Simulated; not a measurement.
The cell is COD entry 2310961, as deposited and not checked against the literature; nothing was relaxed.

HfH2: DFT, PBE, PAW with the program's default frozen-core files, scalar-relativistic.

```yaml
crystal:
  lattice:
    - [-1.739, 1.739, 2.1805]
    - [1.739, -1.739, 2.1805]
    - [1.739, 1.739, -2.1805]
  atoms:
    - { symbol: Hf, position: [0.0, 0.0, 0.0] }
    - { symbol: H, position: [0.75, 0.25, 0.5] }
    - { symbol: H, position: [0.25, 0.75, 0.5] }
kpoints:
  mp_grid: { grid: [12, 12, 12] }
  band_path:
    path:
      - [0.0, 0.0, 0.0]
      - [0.0, 0.0, 0.5]
      - [0.25, 0.25, 0.25]
      - [0.0, 0.5, 0.0]
      - [0.0, 0.0, 0.0]
      - [0.5, 0.5, -0.5]
      - [0.4090109348, 0.5909890652, -0.4090109348]
      - [-0.4090109348, 0.4090109348, 0.4090109348]
      - [0.0, 0.0, 0.0]
    npoints: 8
scf:
  occupations: { method: fermi_dirac, width: 0.03 }
hamiltonian:
  xc: pbe
  pseudopotentials: { kind: paw }
output:
  forces: true
  stress: true
  eigenvalues: true
  efg: { contact_densities: true }
  populations: true
  bader: true
  dos: { projected: true, de: 0.2, e_range: [-14, 8] }
```

Output:

```
Hf: output.efg is read without spin–orbit coupling, which moves field gradients at and beside such atoms by some per cent and up to a factor of two; PAW files take it under magnetization.noncollinear and magnetization.spin_orbit
Engine: dft
Pseudopotentials: kind: paw
Pseudopotential: Hf, paw, valence charge 26, recommended cutoff 420 eV (normal)
Pseudopotential: H, paw, valence charge 1, recommended cutoff 420 eV (normal)
Functional definition: PBE
  parameter kappa = 0.804
  parameter beta = 0.06672455060314922
  exchange = pbe_x(kappa = kappa, mu = beta*pi^2/3)
  correlation = pbe_c(beta = beta)
Crystal: 3 atoms, lattice volume = 26.376 Å³
Basis set: ecut = 420 eV, 519 PW (Γ), exchange–correlation on 48×48×48 points (8 copies of the dense FFT grid, shifted against one another)
Bands: 18, of which v1, the nominal top of the filled ones, is band 14 counted from 1 (13 counted from 0)
Symmetry: 16 space group operations
Space group: I4/mmm (ITA 139), of the structure as read, at distance tolerance 3.0e-5 Å
k-points: 163 of 1728
Non-local potential: Hf, projectors of the file, l = 0: 3, l = 1: 2, l = 2: 2, l = 3: 3
Non-local potential: H, projectors of the file, l = 0: 2, l = 1: 1
PAW form: soft (Blöchl's): semilocal exchange-correlation on the pseudo side does not see the compensation charge
PAW one-centre angular grid: Hf, 590 points (default); XC on 64 Gauss nodes
PAW one-centre angular grid: H, 110 points (default); XC on 64 Gauss nodes
Initial density: superposition of atomic densities (neutral atoms: chi_scale 0, normalization atom), corrected by the library's trained network
Initial wavefunctions: pseudopotential atomic-orbital guess
Functional: x = pbe(κ = 0.804, μ = 0.2195149727645171), c = pbe(β = 0.06672455060314922)
SCF iter   1: F=—  HF=-15754.521201 eV  |F-HF|=—  |Δ(HF+E_count)|=         —  Δρ=1.73e-3  dr2=3.66e-4  ethr=1.77e-3  ⟨swp⟩=5.1  Hψ=12328  notcnv=0
preconditioner: auto → Kerker (q_TF=auto, 2.756 Å⁻¹)  [metal: Δε(μ)=0.036 eV  Ē_g=18.612 eV  σ=0.030 eV  W_gap=0.27  n_scr=12 (ndim 8)  ℏωp=36.9 eV  f_vac=0.000  D(μ)=0.64/eV (n_scr^D=0)]
SCF iter   2: F=—  HF=-15754.521715 eV  |F-HF|=—  |Δ(HF+E_count)|=   5.14e-4  Δρ=1.05e-3  dr2=1.50e-4  ethr=1.31e-6  ⟨swp⟩=2.2  Hψ=6480  notcnv=0
SCF iter   3: F=—  HF=-15754.521915 eV  |F-HF|=—  |Δ(HF+E_count)|=   2.01e-4  Δρ=2.08e-4  dr2=8.79e-6  ethr=5.36e-7  ⟨swp⟩=3.0  Hψ=5251  notcnv=0
SCF iter   4: F=—  HF=-15754.521914 eV  |F-HF|=—  |Δ(HF+E_count)|=   1.10e-6  Δρ=1.05e-4  dr2=1.80e-6  ethr=3.14e-8  ⟨swp⟩=2.0  Hψ=5223  notcnv=0
SCF iter   5: F=—  HF=-15754.521916 eV  |F-HF|=—  |Δ(HF+E_count)|=   2.28e-6  Δρ=4.49e-5  dr2=3.27e-7  ethr=6.44e-9  ⟨swp⟩=2.0  Hψ=4175  notcnv=0
SCF iter   6: F=-15754.521917 eV  HF=-15754.521917 eV  |F-HF|=1.98e-10  |Δ(HF+E_count)|=   4.02e-7  Δρ=6.92e-6  dr2=8.99e-9  ethr=3.57e-10  ⟨swp⟩=4.9  Hψ=11411  notcnv=0
SCF 1 converged in 6 iterations: F = -15754.521917 eV  dr2 = 8.99e-9
  greatest PAW one-centre occupation: 0.998 electrons in one spin orbital (limit 2), on the Hf atom at site 0 (counted from 0), in its partial waves of l = 3
NSCF: frozen V_eff on 65 k-points
SCF converged after 6 iterations
Free energy (F): -15754.521917 eV
Harris-Foulkes:  -15754.521917 eV  (|F-HF|=1.98e-10)
Internal energy: -15754.520043 eV  (E = F + TS)
E sigma→0 (E₀):  -15754.520980 eV
Entropy (-TS):   -0.001874 eV (-0.625 meV/atom)
Fermi energy:    18.314224 eV
--- Per-component energies (eV) ---
  E_band       = -4.421244
  E_kinetic    = 452.407276
  E_local      = -5352.268278  (includes V_loc(G=0)·N_el)
  E_nonlocal   = -1241.817591
  E_hartree    = 2501.915709
  E_xc         = -318.849411
  E_vxc        = -290.835862  (∫ρ·V_xc dr)
  E_paw        = -6927.623756  (= ΣΔE_a)
  E_vpaw       = 1424.261685  (= ΣTr[D̂ρ^β])
  E_aug_tail   = -0.002488  (compensation charges beyond the density's cutoff)
  E_ewald      = -4868.281503
  E_smearing   = -0.001874  (= −TS)
  E_closure    = -0.000000  (closes the sum)
  Σ components = -15754.521917   (vs F -15754.521917, Δ=0.00e0)
--- Forces (eV/Å), atoms counted from 1 ---
  atom   1  Hf     0.00000000     0.00000000    -0.00000000
  atom   2  H      0.00000000     0.00000000     0.00000000
  atom   3  H      0.00000000    -0.00000000     0.00000000
  max |Σ_I F_I| component: 2.17e-19 eV/Å
--- Stress (GPa, compression-positive) ---
       -0.033164       0.000000       0.000000
        0.000000      -0.033164       0.000000
       -0.000000       0.000000      -1.396630
  P = ⅓ Tr σ = -0.4877 GPa (-4.877 kbar)
--- PAW observables at the nuclei: V_zz in 10²¹ V/m², potentials from the cell's mean, atoms counted from 1 ---
  atom   1  Hf V_zz =    -3.128770   η = 0.0000   by run symmetry: allowed
            electrostatic potential = -14181.190188 V   contact ρ = 7528514.280374 e/Å³
  atom   2  H  V_zz =    -0.008367   η = 0.0000   by run symmetry: allowed
            electrostatic potential = -51.394757 V   contact ρ = 2.984618 e/Å³
  atom   3  H  V_zz =    -0.008367   η = 0.0000   by run symmetry: allowed
            electrostatic potential = -51.394757 V   contact ρ = 2.984618 e/Å³
--- Band table (eV; the first three rows and the last of 163) ---
  k-point 0: bands = ["-44.2031", "-12.6865", "-12.6865", "-12.6350", "5.7377", "5.8447", "5.8447", "5.8522", "5.8761", "5.8761", "5.9039", "7.0042", "16.9873", "17.8377", "17.8377", "18.6514", "20.1494", "21.4830"]
  k-point 1: bands = ["-44.2004", "-12.7267", "-12.6934", "-12.6493", "5.7438", "5.8433", "5.8465", "5.8530", "5.8733", "5.8740", "5.9009", "7.2437", "15.6502", "18.0397", "18.7640", "19.4274", "19.8809", "21.3420"]
  k-point 2: bands = ["-44.1931", "-12.8343", "-12.7121", "-12.6880", "5.7613", "5.8417", "5.8511", "5.8553", "5.8658", "5.8682", "5.8930", "7.9327", "14.2394", "18.6374", "18.8687", "19.1086", "21.4249", "21.5805"]
  k-point 162: bands = ["-44.1493", "-13.1692", "-12.9452", "-12.9452", "5.8303", "5.8389", "5.8400", "5.8400", "5.8595", "5.8830", "5.8830", "10.5592", "13.8753", "14.5074", "22.8439", "22.9706", "22.9706", "23.8637"]
--- Löwdin populations: 3 sites ---
  site symbol       q [e]
     0     Hf     25.6891
     1      H      1.1291
     2      H      1.1291
  spilling = 0.001885 (of n_electrons = 28.000000)
--- Bader charges: 3 sites ---
  site symbol  charge [e]  shift [e]
     0     Hf      1.5119     0.0004
     1      H     -0.7560     0.0002
     2      H     -0.7559     0.0002
  estimated error of the sums over rays = 2.3e-4 e
```

populations.tsv:

```
# site	symbol	l	j	q
# orbitals = lowdin
# n_electrons = 28.000000
# spilling = 0.001885
0	Hf	0_5S	-	1.963915
0	Hf	0_6S	-	0.435650
0	Hf	1_5P	-	5.993340
0	Hf	2_5D	-	3.301503
0	Hf	3_4F	-	13.994683
1	H	0_1S	-	1.129067
2	H	0_1S	-	1.129067
```

bader_charges.tsv:

```
# site	symbol	x_ang	y_ang	z_ang	partial_charge_e	electrons	volume_ang3	relative_density_drop	shared_charge_e	partial_wave_shift_e
# quadrature_error_electrons = 2.3e-4
0	Hf	0.0000	0.0000	0.0000	1.51190	70.48810	14.33	-	1.51190	0.00043
1	H	0.0000	1.7390	1.0903	-0.75595	1.75595	6.02	-	-0.75595	0.00022
2	H	1.7390	0.0000	1.0903	-0.75595	1.75595	6.02	-	-0.75595	0.00022
```

Run time: the run behind this (3 atoms in its input) needed 23 s of wall time on one thread (processor not recorded). The program was a development build.
